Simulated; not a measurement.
K3IO: a film clamped to a substrate

Level of theory: DFT PBEsol, scalar-relativistic, plane waves, PAW. Settings: plane waves to 420 eV, k-mesh 6×6×6 (Γ-centred), Gaussian smearing 0.05 eV. Spin–orbit coupling is left out, which matters for the heavy elements here. No spin polarisation. Energies are free energies at this smearing, counted from the undisturbed cell; pressure is positive in compression.

Zero of the scan (as given, not relaxed at this level; it stands at -0.3 GPa, and it needn't be the usual structure):

```
K I O
1.0
     5.28300    0.00000    0.00000
     0.00000    5.28300    0.00000
     0.00000    0.00000    5.28300
K I O
3 1 1
Direct
  0.50000 0.00000 0.00000
  0.00000 0.50000 0.00000
  0.00000 0.00000 0.50000
  0.50000 0.50000 0.50000
  0.00000 0.00000 0.00000
```

The cell (5 atoms, V0 = 147.45 Å³) is strained by p along both x and y and by q along z, fractional coordinates fixed. τp = (1/V0) ∂E/∂p = (σxx + σyy)(1 + p)(1 + q) and τq = (1/V0) ∂E/∂q = σzz(1 + p)², with tension positive.

| p | q | ΔE (meV/atom) | τp (GPa) | τq (GPa) |
| --- | --- | --- | --- | --- |
| 0.000 | 0.000 | 0.00 | 0.53 | 0.26 |
| -0.030 | 0.000 | 6.49 | -3.07 | -0.33 |
| 0.030 | 0.000 | 10.47 | 3.12 | 0.79 |
| 0.000 | -0.030 | 2.38 | -0.06 | -1.20 |
| 0.000 | 0.030 | 4.54 | 1.06 | 1.32 |

Get the second derivatives of the energy density.

Central differences give A = ∂τp/∂p = 103 GPa (C11 + C22 + 2 C12), C = ∂τq/∂q = 42 GPa (C33) and the cross term B = ∂τq/∂p = 18.6 GPa (C13 + C23); ∂τp/∂q = 18.6 GPa must equal B, and any difference shows higher-order terms. Steps this large leave an error of some per cent of A or C in all of these, which can swamp a small B. The ions are clamped. In a cubic crystal C11 = C = 42, C12 = B/2 = 9.3 GPa and A should be 2(C11 + C12) = 103 GPa; the bulk modulus is (C11 + 2 C12)/3 = 20.2 GPa.

A film of this crystal grows with z along the normal on a substrate that imposes p. How does its thickness respond, and what does the misfit cost?

Count p and q from the stress-free cell. A free surface needs τq = 0, so q = −(B/C) p = -0.44 p. The energy density left is (A − B²/C) p²/2 = M p², with the biaxial modulus M = 47 GPa; a misfit of 1 % costs 0.87 meV/atom, against 0.95 meV/atom if the thickness were held.

At p = -0.030 the energies along q are 12.3 (q = -0.030), 6.5 (q = 0.000), 7.9 (q = 0.030) meV/atom.

Does the linear rule hold at this misfit?

A parabola through the lowest point and its neighbours has its minimum at q = 0.009, 6.2 meV/atom. With the stress left in the starting cell, τp0 and τq0, linear elasticity gives q = −(τq0 + Bp)/C = 0.007 and E = V0(τp0 p + τq0 q + Ap²/2 + Bpq + Cq²/2)/N = 5.4 meV/atom. The energies differ by more than a tenth, so the quadratic law fails here: the gap holds the anharmonic part, with some error from the wide steps. Cubic terms also shift the vertex of so wide a parabola.

Cost: 8 of the runs behind this (PBEsol single point; inputs of 5 atoms) took 9.9 to 21 s of wall time each (median 19 s), on one thread (processor not recorded). Launch command: `dft run input.yaml --threads 1 --pin off --max-ram 1228MiB --backend cpu --events-out ev --progress --plain --runs-dir out`. The program was a development build.
